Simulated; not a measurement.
Geometry optimisation: input, command and trajectory.

```yaml
crystal:
  lattice:
    - [7.10277134, 0.0, 0.0]
    - [0.0, 7.10277134, 0.0]
    - [0.0, 0.0, 3.71373656]
  atoms:
    - { symbol: Zr, position: [0.17407467, 0.67407467, 0.5] }
    - { symbol: Zr, position: [0.82592533, 0.32592533, 0.5] }
    - { symbol: Zr, position: [0.32592533, 0.17407467, 0.5] }
    - { symbol: Zr, position: [0.67407467, 0.82592533, 0.5] }
    - { symbol: Zr, position: [0.0, 0.0, 0.0] }
    - { symbol: Zr, position: [0.5, 0.5, 0.0] }
    - { symbol: Si, position: [0.62185435, 0.12185435, 0.0] }
    - { symbol: Si, position: [0.37814565, 0.87814565, 0.0] }
    - { symbol: Si, position: [0.87814565, 0.62185435, 0.0] }
    - { symbol: Si, position: [0.12185435, 0.37814565, 0.0] }
basis:
  ecutwfc: 420
kpoints:
  mp_grid: { grid: [6, 6, 10] }
hamiltonian:
  xc: pbe
scf:
  occupations: { method: gaussian, width: 0.1 }
output:
  forces: true
  stress: true
  eigenvalues: true
relax:
  adjacent_minimum: "off"
  f_tol: 0.01
  max_steps: 40
```

```bash
dft run input.yaml --threads 2 --pin off --max-ram 5120MiB --backend cpu --events-out ev --progress --plain --runs-dir out
```

Computed with DFT PBE, scalar-relativistic, plane waves, PAW.

Of 4 frames 4 are shown, positions in Å and forces in eV/Å; the SCF threshold varies from step to step.

```xyz
10
Lattice="7.1028 0.0000 0.0000 0.0000 7.1028 0.0000 0.0000 0.0000 3.7137" Properties=species:S:1:pos:R:3:forces:R:3 pbc="T T T" step=1 free_energy_over_end_meV_per_atom=0.09
Zr    1.2364    4.7878    1.8569    0.0209    0.0209    0.0000
Zr    5.8664    2.3150    1.8569   -0.0209   -0.0209    0.0000
Zr    2.3150    1.2364    1.8569   -0.0209    0.0209    0.0000
Zr    4.7878    5.8664    1.8569    0.0209   -0.0209    0.0000
Zr    0.0000    0.0000    0.0000    0.0000    0.0000    0.0000
Zr    3.5514    3.5514    0.0000    0.0000    0.0000    0.0000
Si    4.4169    0.8655    0.0000    0.0557    0.0557    0.0000
Si    2.6859    6.2373    0.0000   -0.0557   -0.0557    0.0000
Si    6.2373    4.4169    0.0000   -0.0557    0.0557    0.0000
Si    0.8655    2.6859    0.0000    0.0557   -0.0557    0.0000
10
Lattice="7.1028 0.0000 0.0000 0.0000 7.1028 0.0000 0.0000 0.0000 3.7137" Properties=species:S:1:pos:R:3:forces:R:3 pbc="T T T" step=2 free_energy_over_end_meV_per_atom=0.04
Zr    1.2399    4.7913    1.8569   -0.0285   -0.0285    0.0000
Zr    5.8629    2.3115    1.8569    0.0285    0.0285    0.0000
Zr    2.3115    1.2399    1.8569    0.0285   -0.0285    0.0000
Zr    4.7913    5.8629    1.8569   -0.0285    0.0285    0.0000
Zr    0.0000    0.0000    0.0000    0.0000    0.0000    0.0000
Zr    3.5514    3.5514    0.0000    0.0000    0.0000    0.0000
Si    4.4193    0.8679    0.0000    0.0036    0.0036    0.0000
Si    2.6834    6.2348    0.0000   -0.0036   -0.0036    0.0000
Si    6.2348    4.4193    0.0000   -0.0036    0.0036    0.0000
Si    0.8679    2.6834    0.0000    0.0036   -0.0036    0.0000
10
Lattice="7.1028 0.0000 0.0000 0.0000 7.1028 0.0000 0.0000 0.0000 3.7137" Properties=species:S:1:pos:R:3:forces:R:3 pbc="T T T" step=3 free_energy_over_end_meV_per_atom=0.03
Zr    1.2342    4.7856    1.8569    0.0133    0.0133    0.0000
Zr    5.8686    2.3172    1.8569   -0.0133   -0.0133    0.0000
Zr    2.3172    1.2342    1.8569   -0.0133    0.0133    0.0000
Zr    4.7856    5.8686    1.8569    0.0133   -0.0133    0.0000
Zr    0.0000    0.0000    0.0000    0.0000    0.0000    0.0000
Zr    3.5514    3.5514    0.0000    0.0000    0.0000    0.0000
Si    4.4230    0.8716    0.0000   -0.0178   -0.0178    0.0000
Si    2.6797    6.2311    0.0000    0.0178    0.0178    0.0000
Si    6.2311    4.4230    0.0000    0.0178   -0.0178    0.0000
Si    0.8716    2.6797    0.0000   -0.0178    0.0178    0.0000
10
Lattice="7.1028 0.0000 0.0000 0.0000 7.1028 0.0000 0.0000 0.0000 3.7137" Properties=species:S:1:pos:R:3:forces:R:3 pbc="T T T" step=4 free_energy_over_end_meV_per_atom=0.00
Zr    1.2365    4.7879    1.8569    0.0000    0.0000    0.0000
Zr    5.8663    2.3149    1.8569    0.0000    0.0000    0.0000
Zr    2.3149    1.2365    1.8569    0.0000    0.0000    0.0000
Zr    4.7879    5.8663    1.8569    0.0000    0.0000    0.0000
Zr    0.0000    0.0000    0.0000    0.0000    0.0000    0.0000
Zr    3.5514    3.5514    0.0000    0.0000    0.0000    0.0000
Si    4.4208    0.8694    0.0000    0.0002    0.0002    0.0000
Si    2.6819    6.2333    0.0000   -0.0002   -0.0002    0.0000
Si    6.2333    4.4208    0.0000   -0.0002    0.0002    0.0000
Si    0.8694    2.6819    0.0000    0.0002   -0.0002    0.0000
```

Time: 82 s on 2 threads of Arm Neoverse V1, with other jobs on the host, peak memory 0.75 GiB.